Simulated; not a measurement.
**SCF log, MnFeAs**

System: MnFeAs, the coordinates of a database entry, unrelaxed (space group P4/nmm); the cell holds 6 atoms. Forces or pressure are large there, so the entry is far from the computed equilibrium and may be faulty or of a sample under other conditions, or the chosen U doesn't suit it. Source: COD entry 1526827; it may be a high-temperature, high-pressure or metastable form.

All numbers below come from a development build ahead of 0.2.0, DFT, r2SCAN+U, PAW, plane waves, scalar-relativistic.

Input:

```yaml
crystal:
  lattice:
    - [3.7429, 0.0, 0.0]
    - [0.0, 3.7429, 0.0]
    - [0.0, 0.0, 5.9947]
  atoms:
    - { symbol: Fe, position: [0.0, 0.0, 0.0], spin: 4.0 }
    - { symbol: Fe, position: [0.5, 0.5, 0.0], spin: -4.0 }
    - { symbol: As, position: [0.0, 0.5, 0.746] }
    - { symbol: As, position: [0.5, 0.0, 0.254] }
    - { symbol: Mn, position: [0.0, 0.5, 0.3293], spin: -4.5 }
    - { symbol: Mn, position: [0.5, 0.0, 0.6707], spin: 4.5 }
magnetization:
  spin_polarized: true
hamiltonian:
  xc: r2scan
  pseudopotentials: { kind: paw }
  hubbard:
    sites:
      - { species: Fe, l: d, u_eff: 5.3 }
      - { species: Mn, l: d, u_eff: 3.9 }
basis:
  ecutwfc: 500
kpoints:
  mp_grid: { grid: [6, 6, 4] }
scf:
  occupations: { method: fermi_dirac, width: 0.03 }
  lower_state_search: "off"
output:
  forces: true
  stress: true
```

Program output, abridged:

```
Fe: projections on atomic orbitals take those of the free atom [Ne] 3s2 3p6 3d6 4s2, of charge +0.00 (hamiltonian.pseudopotentials.projection_atoms); the dataset's partial waves leave at most 1.1e-6 of an orbital's norm unspanned inside its sphere
As: projections on atomic orbitals take those of the free atom [Ar] 3d10 4s2 4p3, of charge +0.00 (hamiltonian.pseudopotentials.projection_atoms); the dataset's partial waves leave at most 1.7e-6 of an orbital's norm unspanned inside its sphere
Mn: projections on atomic orbitals take those of the free atom [Ne] 3s2 3p6 3d5 4s2, of charge +0.00 (hamiltonian.pseudopotentials.projection_atoms); the dataset's partial waves leave at most 9.0e-7 of an orbital's norm unspanned inside its sphere
Pseudopotentials: kind: paw
Pseudopotential: Fe, paw, valence charge 16, recommended cutoff 500 eV (meta_gga), Fe.paw
Pseudopotential: As, paw, valence charge 15, recommended cutoff 500 eV (meta_gga), As.paw
Pseudopotential: Mn, paw, valence charge 15, recommended cutoff 500 eV (meta_gga), Mn.paw
Functional definition: r2SCAN
Crystal: 6 atoms, lattice volume = 83.982 Å³
Basis set: ecut = 500 eV, 2133 PW (Γ), exchange–correlation on 120×120×180 points (64 copies of the dense FFT grid, shifted against one another)
Bands: 66, of which v1, the nominal top of the filled ones, is band 46 counted from 1 (45 counted from 0)
Symmetry: 4 space group operations
Space group: Pmm2 (ITA 25), of the structure as read, at distance tolerance 4.4e-5 Å
Magnetic group: BNS 59.408 (UNI 506), of the structure as read, at distance tolerance 4.4e-5 Å
k-points: 48 of 144 (time reversal used)
Non-local potential: Fe, projectors of the file, l = 0: 3, l = 1: 2, l = 2: 3, l = 3: 1
Non-local potential: As, projectors of the file, l = 0: 2, l = 1: 2, l = 2: 3, l = 3: 1
Non-local potential: Mn, projectors of the file, l = 0: 3, l = 1: 2, l = 2: 3, l = 3: 1
PAW frozen core: Fe, regenerated for the run's functional (the file was generated under x = pbe(κ = 0.804, μ = 0.2195149727645171), c = pbe(β = 0.06672455060314922))
PAW frozen core: As, regenerated for the run's functional (the file was generated under x = pbe(κ = 0.804, μ = 0.2195149727645171), c = pbe(β = 0.06672455060314922))
PAW frozen core: Mn, regenerated for the run's functional (the file was generated under x = pbe(κ = 0.804, μ = 0.2195149727645171), c = pbe(β = 0.06672455060314922))
Initial density: superposition of atomic densities (chi_scale 0.1, normalization cell)
Starting moments: Σ|m| = 17 μB on 4 of 6 sites
Starting magnetic order: antiferromagnet; an inversion exchanges its spin sublattices: spin-degenerate at every k-point
Initial wavefunctions: pseudopotential atomic-orbital guess
Functional: x = r2scan, c = r2scan; τ floored in thin density (d = 2e-4 eV/Å³)
iter 1 solved again at ethr=1.80e-3 eV; its pass at ethr=3.10e-3 eV (dr2=1.65e0 eV) is discarded
SCF iter   1: F=-26498.789089 eV  HF=-26498.120407 eV  |F-HF|=6.69e-1  |Δ(HF+E_count)|=         —  Δρ=2.83e-2 (↑2.83e-2 ↓2.83e-2)  dr2=1.67e0  dr2_τ=3.59e-2  dr2_m=4.15e-1  M=0.000 μB ∫|m|=15.989 μB  β_m=0.30  ethr=1.80e-3  ⟨swp⟩=1.4  Hψ=31058  notcnv=0
Mixer restart at iter 1: flushing history
preconditioner: auto → Kerker (q_TF=auto, 2.770 Å⁻¹)  [metal: Δε(μ)=0.018 eV  Ē_g=12.000 eV  σ=0.030 eV  W_gap=0.15  n_scr=36 (ndim 8)  ℏωp=25.6 eV  f_vac=0.000  D(μ)=2.01/eV (n_scr^D=14)]
spin=Collinear: Kerker preconditioning applied to the charge; magnetization (m = ρ↑ − ρ↓) channel mixes plain (no charge-response kernel on spin).
spin-set hold released at iteration 1 (the charge has settled, or the pull on large starting moments outlasts its swing): the magnetisation degrees of freedom join the quasi-Newton model from the next iteration; the mixer history was flushed
SCF iter   2: F=-26499.025434 eV  HF=-26499.121658 eV  |F-HF|=9.62e-2  |Δ(HF+E_count)|=    1.00e0  Δρ=2.71e-2 (↑2.71e-2 ↓2.71e-2)  dr2=1.75e0  dr2_τ=7.49e-3  dr2_m=3.86e-1  M=-0.000 μB ∫|m|=15.801 μB  β_m=0.30  ethr=1.80e-3  ⟨swp⟩=2.0  Hψ=8568  notcnv=0  κ⁻¹=1.0e0(r=1)
SCF iter   3: F=-26499.331160 eV  HF=-26499.555071 eV  |F-HF|=2.24e-1  |Δ(HF+E_count)|=   4.33e-1  Δρ=2.61e-2 (↑2.61e-2 ↓2.61e-2)  dr2=1.69e0  dr2_τ=7.18e-3  dr2_m=3.58e-1  M=-0.000 μB ∫|m|=15.685 μB  β_m=0.30  ethr=1.80e-3  ⟨swp⟩=2.0  Hψ=8556  notcnv=0  defer=732  κ⁻¹=9.1e-2(r=2)
SCF iter   4: F=-26500.617570 eV  HF=-26500.698639 eV  |F-HF|=8.11e-2  |Δ(HF+E_count)|=    1.14e0  Δρ=2.68e-2 (↑2.68e-2 ↓2.68e-2)  dr2=1.52e0  dr2_τ=7.27e-3  dr2_m=3.71e-1  M=0.000 μB ∫|m|=15.365 μB  β_m=0.30  ethr=1.80e-3  ⟨swp⟩=2.1  Hψ=7585  notcnv=0  defer=960  κ⁻¹=1.7e-2(r=3)
SCF iter   5: F=-26500.806956 eV  HF=-26500.841599 eV  |F-HF|=3.46e-2  |Δ(HF+E_count)|=   1.43e-1  Δρ=2.64e-2 (↑2.64e-2 ↓2.64e-2)  dr2=1.46e0  dr2_τ=6.46e-3  dr2_m=3.60e-1  M=0.000 μB ∫|m|=15.350 μB  β_m=0.30  ethr=1.66e-3  ⟨swp⟩=1.1  Hψ=7324  notcnv=0  defer=956  κ⁻¹=2.5e-3(r=4)
SCF iter   6: F=-26502.459813 eV  HF=-26502.274913 eV  |F-HF|=1.85e-1  |Δ(HF+E_count)|=    1.43e0  Δρ=1.42e-2 (↑1.42e-2 ↓1.42e-2)  dr2=1.94e-1  dr2_τ=9.57e-3  dr2_m=7.95e-2  M=0.000 μB ∫|m|=15.101 μB  β_m=0.30  ethr=1.58e-3  ⟨swp⟩=3.2  Hψ=16431  notcnv=0  defer=1040  κ⁻¹=1.7e-4(r=5)
SCF iter   7: F=-26502.394348 eV  HF=-26502.083929 eV  |F-HF|=3.10e-1  |Δ(HF+E_count)|=   1.91e-1  Δρ=1.50e-2 (↑1.50e-2 ↓1.50e-2)  dr2=2.51e-1  dr2_τ=3.31e-3  dr2_m=6.17e-2  M=0.000 μB ∫|m|=14.955 μB  β_m=0.30  ethr=2.11e-4  ⟨swp⟩=2.9  Hψ=10957  notcnv=0  defer=1094  κ⁻¹=1.6e-4(r=6)
SCF iter   8: F=-26502.514066 eV  HF=-26502.501984 eV  |F-HF|=1.21e-2  |Δ(HF+E_count)|=   4.18e-1  Δρ=5.46e-3 (↑5.46e-3 ↓5.46e-3)  dr2=5.61e-2  dr2_τ=4.72e-4  dr2_m=1.37e-2  M=0.000 μB ∫|m|=15.003 μB  β_m=0.30  ethr=2.11e-4  ⟨swp⟩=3.5  Hψ=13516  notcnv=0  defer=1102  κ⁻¹=1.2e-4(r=7)
SCF iter   9: F=-26502.494249 eV  HF=-26502.486326 eV  |F-HF|=7.92e-3  |Δ(HF+E_count)|=   1.57e-2  Δρ=5.35e-3 (↑5.35e-3 ↓5.35e-3)  dr2=7.01e-2  dr2_τ=4.76e-4  dr2_m=1.05e-2  M=0.000 μB ∫|m|=15.024 μB  β_m=0.30  ethr=6.10e-5  ⟨swp⟩=2.6  Hψ=9529  notcnv=0  defer=1084  κ⁻¹=1.2e-4(r=8)
SCF iter  10: F=-26502.574248 eV  HF=-26502.563822 eV  |F-HF|=1.04e-2  |Δ(HF+E_count)|=   7.75e-2  Δρ=2.19e-3 (↑2.19e-3 ↓2.19e-3)  dr2=4.07e-3  dr2_τ=9.70e-5  dr2_m=1.87e-3  M=0.000 μB ∫|m|=15.016 μB  β_m=0.30  ethr=6.10e-5  ⟨swp⟩=3.2  Hψ=9189  notcnv=0  defer=1076  κ⁻¹=4.9e-5(r=8)
SCF iter  11: F=-26502.567590 eV  HF=-26502.561520 eV  |F-HF|=6.07e-3  |Δ(HF+E_count)|=   2.30e-3  Δρ=2.81e-3 (↑2.81e-3 ↓2.81e-3)  dr2=1.65e-2  dr2_τ=1.10e-4  dr2_m=2.26e-3  M=0.000 μB ∫|m|=15.029 μB  β_m=0.30  ethr=4.43e-6  ⟨swp⟩=2.0  Hψ=11727  notcnv=0  defer=1082  κ⁻¹=3.2e-5(r=8)
[... 1 iterations left out ...]
SCF iter  13: F=-26502.584576 eV  HF=-26502.583103 eV  |F-HF|=1.47e-3  |Δ(HF+E_count)|=   6.31e-4  Δρ=1.08e-3 (↑1.08e-3 ↓1.08e-3)  dr2=1.77e-3  dr2_τ=1.57e-5  dr2_m=3.87e-4  M=0.000 μB ∫|m|=15.018 μB  β_m=0.30  ethr=2.40e-6  ⟨swp⟩=2.1  Hψ=11093  notcnv=0  defer=1086  κ⁻¹=1.0e-5(r=8)
SCF iter  14: F=-26502.588136 eV  HF=-26502.587706 eV  |F-HF|=4.30e-4  |Δ(HF+E_count)|=   4.60e-3  Δρ=7.47e-4 (↑7.47e-4 ↓7.47e-4)  dr2=7.16e-4  dr2_τ=8.58e-6  dr2_m=1.95e-4  M=-0.000 μB ∫|m|=15.017 μB  β_m=0.30  ethr=1.93e-6  ⟨swp⟩=2.4  Hψ=10952  notcnv=0  defer=1086  κ⁻¹=1.6e-5(r=8)
SCF iter  15: F=-26502.590194 eV  HF=-26502.589811 eV  |F-HF|=3.83e-4  |Δ(HF+E_count)|=   2.10e-3  Δρ=5.07e-4 (↑5.07e-4 ↓5.07e-4)  dr2=1.71e-4  dr2_τ=4.02e-6  dr2_m=9.45e-5  M=-0.000 μB ∫|m|=15.015 μB  β_m=0.30  ethr=7.78e-7  ⟨swp⟩=2.5  Hψ=11061  notcnv=0  defer=1086  κ⁻¹=4.1e-6(r=8)
SCF iter  16: F=-26502.591365 eV  HF=-26502.591274 eV  |F-HF|=9.09e-5  |Δ(HF+E_count)|=   1.46e-3  Δρ=2.95e-4 (↑2.95e-4 ↓2.95e-4)  dr2=8.68e-5  dr2_τ=1.12e-6  dr2_m=2.76e-5  M=-0.000 μB ∫|m|=15.014 μB  β_m=0.30  ethr=1.86e-7  ⟨swp⟩=2.9  Hψ=11330  notcnv=0  defer=1086  κ⁻¹=1.9e-4(r=8)
SCF iter  17: F=-26502.591716 eV  HF=-26502.591696 eV  |F-HF|=1.96e-5  |Δ(HF+E_count)|=   4.23e-4  Δρ=1.65e-4 (↑1.65e-4 ↓1.65e-4)  dr2=3.33e-5  dr2_τ=4.88e-7  dr2_m=7.68e-6  M=-0.000 μB ∫|m|=15.014 μB  β_m=0.30  ethr=9.44e-8  ⟨swp⟩=2.7  Hψ=10571  notcnv=0  defer=1086  κ⁻¹=2.1e-5(r=8)
SCF iter  18: F=-26502.591814 eV  HF=-26502.591799 eV  |F-HF|=1.49e-5  |Δ(HF+E_count)|=   1.03e-4  Δρ=7.28e-5 (↑7.28e-5 ↓7.28e-5)  dr2=5.06e-6  dr2_τ=1.44e-7  dr2_m=1.22e-6  M=-0.000 μB ∫|m|=15.014 μB  β_m=0.30  ethr=3.62e-8  ⟨swp⟩=2.8  Hψ=10170  notcnv=0  defer=1086  κ⁻¹=2.4e-4(r=8)
SCF iter  19: F=-26502.591822 eV  HF=-26502.591822 eV  |F-HF|=6.78e-7  |Δ(HF+E_count)|=   2.30e-5  Δρ=4.85e-5 (↑4.85e-5 ↓4.85e-5)  dr2=4.95e-6  dr2_τ=2.95e-8  dr2_m=2.61e-7  M=-0.000 μB ∫|m|=15.014 μB  β_m=0.30  ethr=5.50e-9  ⟨swp⟩=2.7  Hψ=10136  notcnv=0  defer=1086  κ⁻¹=9.2e-6(r=8)
SCF iter  20: F=-26502.591822 eV  HF=-26502.591822 eV  |F-HF|=6.35e-7  |Δ(HF+E_count)|=   6.44e-7  Δρ=2.37e-5 (↑2.37e-5 ↓2.37e-5)  dr2=1.06e-6  dr2_τ=9.56e-9  dr2_m=1.28e-7  M=-0.000 μB ∫|m|=15.014 μB  β_m=0.30  ethr=5.38e-9  ⟨swp⟩=2.0  Hψ=8730  notcnv=0  defer=1086  κ⁻¹=2.9e-5(r=8)
SCF iter  21: F=-26502.591823 eV  HF=-26502.591823 eV  |F-HF|=1.41e-7  |Δ(HF+E_count)|=   1.16e-6  Δρ=8.20e-6 (↑8.20e-6 ↓8.20e-6)  dr2=1.21e-7  dr2_τ=1.51e-9  dr2_m=1.41e-8  M=-0.000 μB ∫|m|=15.014 μB  β_m=0.30  ethr=1.15e-9  ⟨swp⟩=2.1  Hψ=9692  notcnv=0  defer=1086  κ⁻¹=1.1e-4(r=8)
SCF iter  22: F=-26502.591823 eV  HF=-26502.591823 eV  |F-HF|=1.03e-8  |Δ(HF+E_count)|=   1.63e-7  Δρ=5.62e-6 (↑5.62e-6 ↓5.62e-6)  dr2=5.93e-8  dr2_τ=6.08e-10  dr2_m=8.07e-9  M=-0.000 μB ∫|m|=15.014 μB  ethr=1.09e-10  ⟨swp⟩=4.0  Hψ=19769  notcnv=0
the last iteration of the SCF fills more bands at one k-point than at another: 45 at σ=↑ k=3 and 47 at σ=↑ k=33; 45 at σ=↓ k=3 and 47 at σ=↓ k=33 (a band counts as filled where it holds over half of its capacity, the bands of one level by their mean; [...]
SCF 1 converged in 22 iterations: F = -26502.591823 eV  dr2 = 5.93e-8
  greatest PAW one-centre occupation: 1.007 electrons in one spin orbital (limit 2), on the Fe atom at site 0 (counted from 0), in its partial waves of l = 1
this state was not tested for a lower state beside it, because the mixer in use, unlike msr1, does not test its closes by its own steps (another_mixer; see scf.mixing.algorithm and scf.lower_state_search)
SCF converged after 22 iterations
Magnetization: -0.0000 μB (46.0000 up, 46.0000 down)
Absolute magnetization: 15.0212 μB (∫|ρ↑−ρ↓|, with the PAW one-centre terms)
Spin contamination: 7.6133 ħ² per cell (⟨S²⟩ above its minimum at these occupations)
Per-site moments (μB) at R_I (Å): [(2.6664, 0.9952), (-2.6664, 0.9952), (-0.0200, 0.9952), (0.0200, 0.9952), (-4.2646, 1.0304), (4.2646, 1.0304)]
Free energy (F): -26502.591823 eV
Harris-Foulkes:  -26502.591823 eV  (|F-HF|=1.03e-8)
Internal energy: -26502.588554 eV  (E = F + TS)
E sigma→0 (E₀):  -26502.590189 eV
Entropy (-TS):   -0.003269 eV (-0.545 meV/atom)
Fermi energy:    17.380395 eV
--- Per-component energies (eV) ---
  E_band       = -1363.086612
  E_kinetic    = 1522.276259
  E_local      = -11653.720772  (includes V_loc(G=0)·N_el)
  E_nonlocal   = -367.270335
  E_hartree    = 5413.911987
  E_xc         = -595.287554
  E_vxc        = -828.503758  (∫ρ·V_xc dr)
  E_hubbard    = 5.009088  (on-site DFT+U / exact-exchange correction)
  E_vhub       = -47.273077  (the Hubbard potential's part of the band-sum identity)
  E_paw        = -9100.283721  (= ΣΔE_a)
  E_vpaw       = -871.248846  (= ΣTr[D̂ρ^β])
  E_aug_tail   = 0.000515  (compensation charges beyond the density's cutoff)
  E_vtau       = 54.842065  (kinetic-family band-sum trace: ∫τ·v_τ [+ j·A + Jᵃ·Aᵃ] dr)
  E_ewald      = -11723.164168
  E_core_change = -4.059852  (= ΣΔE_core)
  E_smearing   = -0.003269  (= −TS)
  E_closure    = 0.000000  (closes the sum)
  Σ components = -26502.591823   (vs F -26502.591823, Δ=0.00e0)
--- Forces (eV/Å), atoms counted from 1 ---
  atom   1  Fe    -0.00000000     0.00000000    -0.08683252
  atom   2  Fe     0.00000000     0.00000000     0.08683289
  atom   3  As    -0.00000000     0.00000000    -1.33553878
  atom   4  As     0.00000000     0.00000000     1.33553846
  atom   5  Mn     0.00000000     0.00000000     0.54700517
  atom   6  Mn    -0.00000000     0.00000000    -0.54700513
  max |Σ_I F_I| component: 9.69e-8 eV/Å
--- Stress (GPa, compression-positive) ---
       25.065951       0.000000       0.000000
        0.000000      33.288769       0.000000
        0.000000       0.000000      30.134310
  P = ⅓ Tr σ = 29.4963 GPa (294.963 kbar)
```

Among 10 converged runs of this cell from various starts and settings, this end is the lowest found. Sign patterns typed on Fe1 Fe2 Mn5 Mn6: ++++, +--+, ++--; other orders that fit weren't typed.

The log names the space group Pmm2, not the crystal's P4/nmm, as the starting moments make like atoms unequal.

A static U favours moments and orbital order; the result depends on U and need not be the measured state. The mesh is too coarse to rank close states of a metal with certainty: differences of some tens of meV/atom may change, at times in sign.

The run took 2.4 min on 2 threads of Intel(R) Xeon(R) Platinum 8488C, with other jobs on the host, peak memory 1.1 GiB.
